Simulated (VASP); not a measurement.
Runs of VASP 6.6.1 on Cr. All rows change the cell; the cell of one of them follows. The structure is tetragonal, space group I4/mmm (No. 139). Conventional cell: a = 2.498 Å, b = 2.498 Å, c = 3.680 Å, α = 90.00°, β = 90.00°, γ = 90.00°. Around Cr (site symmetry 4/mmm) lie 12 Cr at 2.50 to 2.55 Å. This isn't the form of Cr at room conditions, which is bcc.

```tsv
cell	gap on the mesh (eV)	pressure (GPa)
strain -0.040 along x and y, +0.000 along z, atoms carried along	none	7.8
strain -0.080 along x and y, +0.000 along z, atoms carried along	none	35.6
strain -0.080 along x and y, +0.080 along z, atoms carried along	none	9.4
strain +0.080 along x and y, +0.000 along z, atoms carried along	none	(a)
```

Alike in all rows: task single point; level PBE; potentials or basis VASP PAW PBE potentials, release 64 (Cr_pv); no spin polarisation; k mesh 22 × 22 × 22; cutoff (eV) 520; smearing gaussian 0.15 eV.

**Question.** Fill in the values left out.

**Answer.** (a) -31.8.

Caveats: the run has no spin polarisation; so large a pressure means that the cell lies far from this level's equilibrium, or that cutoff or potentials fall short (some runs); the cell as given lies far from equilibrium (some runs).

A gap of «none» marks a metal or a gap under the smearing width.

Cost: 4 timed runs behind this (PBE single point) took 33 to 64 s of wall time each, on one MPI rank of Intel Xeon 6975P-C (Granite Rapids). Launch command: `mpirun -np 1 vasp_std > vasp.out`. The hosts were shared with other jobs.
